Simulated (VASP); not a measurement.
# PtTe₂: options of its dispersion term

PtTe₂, P-3m1 (no. 164), 3 atoms in the cell. PBE with TS; PAW potentials Pt, Te (PBE set). VASP 6.6.1.

Wanted: energy within 2 meV/atom; pressure within 0.1 GPa.

POSCAR:
```
Te2Pt
1.0
    4.0100000000      0.0000000000      0.0000000000
   -2.0050000000      3.4727618692      0.0000000000
    0.0000000000      0.0000000000      5.2010000000
Pt Te
1 2
Direct
    0.0000000000      0.0000000000      0.0000000000
    0.6666666667      0.3333333333      0.7500000000
    0.3333333333      0.6666666667      0.2500000000
```

## Inputs of the Tkatchenko-Scheffler term

| Inputs of the Tkatchenko-Scheffler term | Energy less reference (meV/atom) | Pressure (GPa) | SCF iterations |
|---|---|---|---|
| default | 0.0 | 6.53 | 15 |
| VDW_RADIUS = 15 | 5.8 | 6.60 | 15 |
| VDW_RADIUS = 100 | -0.1 | 6.52 | 15 |
| VDW_SR = 0.9 | -45.7 | 6.22 | 15 |
| VDW_D = 15.0 | -15.8 | 6.39 | 15 |
| VDW_ALPHA = 39.700 40.000, VDW_C6AU = 347.000 445.000 | -22.8 | 6.40 | 15 |
| VDW_ALPHA = 39.700 40.000, VDW_C6AU = 381.700 489.500 | -55.3 | 6.21 | 15 |

Chosen: default.

## The input

INCAR:
```
SYSTEM = Te2Pt
PREC     = Accurate       ! precision mode
ENCUT    = 520            ! plane-wave cutoff, eV
EDIFF    = 1E-7           ! SCF threshold, eV
ISMEAR   = 0              ! smearing method
SIGMA    = 0.02           ! smearing width, eV
LREAL    = .FALSE.        ! projectors in reciprocal space
LASPH    = .TRUE.         ! aspherical terms in the spheres
ALGO     = Normal         ! electronic algorithm
NELM     = 100            ! most SCF steps
ISIF     = 2              ! what is computed and relaxed
LWAVE    = .FALSE.        ! write WAVECAR
LCHARG   = .FALSE.        ! write CHGCAR
IVDW     = 2              ! dispersion correction
```

KPOINTS:
```
k-points
0
Gamma
  6 6 4
```

Commands:
```
cat potpaw_PBE.64/Pt/POTCAR potpaw_PBE.64/Te/POTCAR > POTCAR
mpirun -np 1 vasp_std > vasp.out
```

Limits: the k mesh, the cutoff and the smearing weren't tested, and some of these options change the model, not its accuracy.

The chosen input took VASP 6.6.1 38 s on 1 core (Intel Xeon Platinum 8259CL @ 2.50GHz (Skylake/Cascade Lake)), a shared host.
